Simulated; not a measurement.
**Mg3ZnO4: the band gap up the ladder of functionals**

The task here is to estimate one member of a computed series from the others.

The runs shown are made with an electronic-structure code. PAW datasets, plane waves. Calculated at 0 K for a non-magnetic cell.

## The system as given

The cell was relaxed beforehand with r2SCAN.

Space group P4/mmm (No. 123), tetragonal; a = 2.987 Å, c = 8.439 Å in the conventional setting, 9.41 Å³ an atom. Mg has 6 O at 2.11 Å; Mg has 6 O at 2.09–2.11 Å; Zn has 6 O at 2.11–2.13 Å; O has 5 Mg at 2.09–2.11 Å and 1 Zn at 2.13 Å; O has 2 Mg at 2.11 Å and 4 Zn at 2.11 Å.

Coordinates:

```
CELL_PARAMETERS angstrom
2.98653 0.00000 0.00000
0.00000 2.98653 0.00000
0.00000 0.00000 8.43889
ATOMIC_POSITIONS crystal
Mg 0.50000 0.50000 0.75051
Mg 0.00000 0.00000 0.50000
Mg 0.50000 0.50000 0.24949
Zn 0.00000 0.00000 0.00000
O 0.00000 0.00000 0.25239
O 0.50000 0.50000 0.00000
O 0.00000 0.00000 0.74761
O 0.50000 0.50000 0.50000
```

The first run:

Contents of input.yaml:

```yaml
crystal:
  lattice:
    - [2.9865317892, 0.0, 0.0]
    - [0.0, 2.9865317892, 0.0]
    - [0.0, 0.0, 8.4388940269]
  atoms:
    - { symbol: Mg, position: [0.5, 0.5, 0.7505080581] }
    - { symbol: Mg, position: [0.0, 0.0, 0.5] }
    - { symbol: Mg, position: [0.5, 0.5, 0.2494919419] }
    - { symbol: Zn, position: [0.0, 0.0, 0.0] }
    - { symbol: O, position: [0.0, 0.0, 0.2523943128] }
    - { symbol: O, position: [0.5, 0.5, 0.0] }
    - { symbol: O, position: [0.0, 0.0, 0.7476056872] }
    - { symbol: O, position: [0.5, 0.5, 0.5] }
kpoints:
  mp_grid: { grid: [8, 8, 4] }
  band_path:
    path:
      - [[0.0, 0.0, 0.0], [3.868519185953e-51, 0.5, 0.0], [0.5, 0.5, 0.0], [0.0, 0.0, 0.0], [0.0, 0.0, 0.5], [3.868519185953e-51, 0.5, 0.5], [0.5, 0.5, 0.5], [0.0, 0.0, 0.5]]
      - [[3.868519185953e-51, 0.5, 0.0], [3.868519185953e-51, 0.5, 0.5]]
      - [[0.5, 0.5, 0.0], [0.5, 0.5, 0.5]]
    npoints: 10
hamiltonian:
  xc: pbe
scf:
  occupations: { method: fermi_dirac, width: 0.02 }
  n_extra_bands: 6
output:
  forces: true
  stress: true
  eigenvalues: true
```

Started as:

```
$ dft run input.yaml --threads 4 --pin off --max-ram 5529MiB --backend cpu --events-out ev --progress --plain --runs-dir out
```

Steps of the session up to this table: Band structure with PBE; Single point with r2SCAN; HSE06; PBE0 at the same geometry.

One table of the session follows, with a row left open; its other results are not shown here.

```
 level  gap (eV)
   PBE      2.67
r2SCAN      3.37
 HSE06      4.53
  PBE0         ?
```

**Question.** Estimate the row for PBE0.

As computed: gap (eV): 5.26. In the column «gap (eV)» it is the highest.

Meshes: PBE 8×8×4, r2SCAN 8×8×4, HSE06 6×6×2, PBE0 6×6×2

In words: The gap runs from 2.67 eV (PBE) to 5.26 eV (PBE0). PBE reaches 59 % of the HSE06 value, and r2SCAN 75 %. PBE0 lies 0.73 eV above HSE06, which differs from it by screening the long-range exchange.

To keep in mind: Warnings in the runs' records: stress exchange threshold loose, stress scf threshold loose.

Wall time of the runs with 8 atoms in the input: PBE band structure, 4.2 s; r2SCAN single point, 6.9 s; HSE06 single point, 60 s; PBE0 single point, 61 s. They ran on 4 threads of Arm Neoverse V1. This isn't a like-for-like benchmark. The hosts were shared, so the times are rough. The program was a development build.
